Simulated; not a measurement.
How far is PAW off for NbIr₃?

```
CELL_PARAMETERS angstrom
3.96780 0.00000 0.00000
0.00000 3.96780 0.00000
0.00000 0.00000 3.89000
ATOMIC_POSITIONS crystal
Nb 0.00000 0.00000 0.00000
Ir 0.00000 0.50000 0.50000
Ir 0.50000 0.00000 0.50000
Ir 0.50000 0.50000 0.00000
```

Atom numbers follow the list: Nb1, Ir2, Ir3, Ir4.

The cell comes from COD entry 1538111, which wasn't checked; take it as a given geometry. The listed cell was then made from it by scaling, straining or moving an atom.

Spin–orbit coupling is left out, though it moves levels of the heavy atoms by tenths of an eV or more.

All numbers are computed: DFT, LDA, PAW with the program's default frozen-core files, scalar-relativistic; DFT, LDA, all-electron LAPW, scalar-relativistic.

For PAW: a Γ-centred 9×9×9 k mesh, Fermi–Dirac smearing of 0.03 eV, cutoff 420 eV, no spin polarisation; the PAW files were made with PBE, and the program remakes their frozen cores for this functional. LAPW targets a basis error of 1 meV/atom. The runs share mesh, smearing and spin set-up. Plane-wave (PAW) pressures include the program's estimate of the Pulay term.

Stress and pressure are positive in compression.

The change that made this cell: equal xx and yy strain of +2 %.

PAW results:

```
       quantity     PAW
 pressure (GPa)  -19.24
stress xx (GPa)  -21.13
stress zz (GPa)  -15.48
```

What does all-electron LAPW give for the same quantities?


```json
{"quantity": "pressure (GPa)", "LAPW": "-19.22"}
{"quantity": "stress xx (GPa)", "LAPW": "-21.10"}
{"quantity": "stress zz (GPa)", "LAPW": "-15.45"}
```

Of two timed runs behind this (inputs of 4 atoms), the shorter took 9.8 s of wall time and the longer 4.1 min, on one thread of Arm Neoverse V2. Launch command: `dft run input.yaml --threads 1 --pin off --max-ram 4096MiB --backend cpu --events-out ev --progress --plain --runs-dir out`. The hosts were shared, so the times are rough. The program was a development build.
